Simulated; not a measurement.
# KCuO$_{2}$: input and output

The input, for the program (plane waves, PAW):

```yaml
crystal:
  lattice:
    - [2.16261952, 5.78296818, 0.0]
    - [2.16261952, -5.78296818, 0.0]
    - [0.0, 0.0, -5.35538741]
  atoms:
    - { symbol: Cu, position: [0.0059, 0.9941, 0.75] }
    - { symbol: Cu, position: [0.9941, 0.0059, 0.25] }
    - { symbol: K, position: [0.3005, 0.6995, 0.75] }
    - { symbol: K, position: [0.6995, 0.3005, 0.25] }
    - { symbol: O, position: [0.1049, 0.8951, 0.0] }
    - { symbol: O, position: [0.8951, 0.1049, 0.5] }
    - { symbol: O, position: [0.8951, 0.1049, 0.0] }
    - { symbol: O, position: [0.1049, 0.8951, 0.5] }
kpoints:
  mp_grid: { grid: [5, 5, 4], shift: [0, 0, 0] }
  band_path:
    path:
      - [0.0, 0.0, 0.0]
      - [0.5, -0.5, 0.0]
      - [0.71503781, -0.28496219, 0.0]
      - [0.28496219, 0.28496219, 0.0]
      - [0.0, 0.0, 0.0]
      - [0.0, 0.0, -0.5]
      - [0.28496219, 0.28496219, -0.5]
      - [0.71503781, -0.28496219, -0.5]
      - [0.5, -0.5, -0.5]
      - [0.5, -0.5, 0.0]
      - [0.0, 0.0, 0.0]
    npoints: 6
magnetization:
  spin_polarized: true
scf:
  occupations: { method: fermi_dirac }
  lower_state_search: "off"
  max_iter: 200
hamiltonian:
  pseudopotentials: { kind: paw }
  xc: pbe
  hubbard:
    projectors: all-electron-ortho-atomic
    sites:
      - { species: Cu, l: d, u_eff: 4.78 }
      - { species: O, l: p, u_eff: 4.63 }
basis:
  ecutwfc: 420
  fft_grid_basis: typed
output:
  forces: true
  stress: true
  eigenvalues: true
  bader: true
  populations: true
  elf: true
  write_potential: true
  volumetric_format: npy
  dos:
    e_range: [-12, 8]
    de: 0.05
    projected: { site_lists: { Cu: [Cu], K: [K], O: [O] } }
checkpoint:
  read: saved_state
```

The run starts from an earlier solution of this cell. The state carries no moments; the state need not be the lowest.

Output (shortened):

```
SCF iter   1: F=—  Δρ=6.52e-3  dr2=1.43e-2  dr2_m=0.00e0  M=0.000 μB ∫|m|=0.000 μB
SCF iter   2: F=—  Δρ=4.61e-3  dr2=7.04e-3  dr2_m=0.00e0  M=0.000 μB ∫|m|=0.000 μB
SCF iter   3: F=—  Δρ=7.42e-4  dr2=1.94e-3  dr2_m=0.00e0  M=0.000 μB ∫|m|=0.000 μB
SCF iter   4: F=—  Δρ=1.91e-4  dr2=2.62e-4  dr2_m=0.00e0  M=0.000 μB ∫|m|=0.000 μB
SCF iter   5: F=—  Δρ=1.02e-4  dr2=3.96e-5  dr2_m=0.00e0  M=0.000 μB ∫|m|=0.000 μB
SCF iter   6: F=—  Δρ=4.47e-5  dr2=1.59e-5  dr2_m=0.00e0  M=0.000 μB ∫|m|=0.000 μB
SCF iter   7: F=—  Δρ=3.92e-5  dr2=5.76e-6  dr2_m=0.00e0  M=0.000 μB ∫|m|=0.000 μB
SCF iter   8: F=-18584.3412 eV  Δρ=2.98e-6  dr2=5.76e-8  dr2_m=0.00e0  M=0.000 μB ∫|m|=0.000 μB
Magnetization: 0.0000 μB (40.0000 up, 40.0000 down)
Absolute magnetization: 0.0000 μB (∫|ρ↑−ρ↓|)
Spin contamination: 0.0000 ħ² per cell (⟨S²⟩ above its minimum at these occupations)
Per-site moments (μB) at R_I (Å): [(0.0, 0.7267), (0.0, 0.7267), (0.0, 1.0844), (0.0, 1.0844), (0.0, 0.7267), (0.0, 0.7267), (0.0, 0.7267), (0.0, 0.7267)]
Free energy (F): -18584.3412 eV
Harris-Foulkes:  -18584.3412 eV  (|F-HF|=1.15e-8)
Internal energy: -18584.3411 eV  (E = F + TS)
E sigma→0 (E₀):  -18584.3412 eV
Entropy (-TS):    0.0000 eV (-0.005 meV/atom)
Fermi energy:    4.2147 eV
--- Forces (eV/Å), atoms counted from 1 ---
  atom   1  Cu     0.0000    -1.9974     0.0000
  atom   2  Cu     0.0000     1.9974     0.0000
  atom   3  K      0.0000     0.0085     0.0000
  atom   4  K      0.0000    -0.0085     0.0000
  atom   5  O      0.0000     0.4842    -0.9886
  atom   6  O      0.0000    -0.4842    -0.9886
  atom   7  O      0.0000    -0.4842     0.9886
  atom   8  O      0.0000     0.4842     0.9886
--- Stress (GPa, compression-positive) ---
        1.5995       0.0000       0.0000
        0.0000       5.0099       0.0000
        0.0000       0.0000       6.8466
  P = ⅓ Tr σ = 4.4853 GPa (44.853 kbar)
--- Löwdin populations: 8 sites ---
  site symbol       q [e]    m [muB]
     0     Cu     17.7010     0.0000
     1     Cu     17.7010     0.0000
     2      K      8.1606     0.0000
     3      K      8.1606     0.0000
     4      O      6.9577     0.0000
     5      O      6.9577     0.0000
     6      O      6.9577     0.0000
     7      O      6.9577     0.0000
  spilling = 0.0056 (of n_electrons = 80.0000)
```

Absolute energies hang on the potentials; compare differences alone.

Origin: a database entry at a rescaled volume. Caveats: the input typed no starting moments; atoms or cell far from equilibrium.

The run behind this (8 atoms in its input) took 57 s on one thread (processor not recorded). The program was a development build.
